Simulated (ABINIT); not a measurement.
NbRu:

```
Ru Nb
1.0
     3.18400    0.00000    0.00000
     0.00000    3.18400    0.00000
     0.00000    0.00000    3.18400
Ru Nb
1 1
Cartesian
  1.5920 1.5920 1.5920
  0.0000 0.0000 0.0000
```

Base run:

| Property | Result |
| --- | --- |
| Program | ABINIT 10.8.3 (patched build) |
| Functional | PBEsol |
| Potentials or basis | JTH PAW PBE v2.0 |
| Cutoff | 517 eV |
| k mesh | 8 × 8 × 8 |
| Occupations | fermi-dirac, width 0.05 eV |
| Spin | no spin polarisation |

Its results: band gap on the k mesh none (metal or under the smearing width); pressure -9.6 GPa.

Task: After a change of settings the same cell gave: band gap on the k mesh none (metal or under the smearing width); pressure -13.9 GPa. Which change was it?
A. functional from PBEsol to BLYP
B. functional from PBEsol to AM05
C. functional from PBEsol to r2SCAN
D. functional from PBEsol to LDA

Result: D.

LDA binds more tightly than PBEsol, so the same cell stands under less pressure.

Caveats: the PAW data sets were made with another functional, which shifts forces and pressure a little.

Time and hardware: 6 timed runs behind this (inputs of 2 atoms) needed 35 s to 1.9 min of wall time each (median 43 s), on one thread of Arm Neoverse V1. For example: LDA band structure, 35 s; AM05 band structure, 43 s; PBEsol band structure, 44 s; SCAN band structure, 1.9 min. This isn't a like-for-like benchmark. The hosts were shared with other jobs.
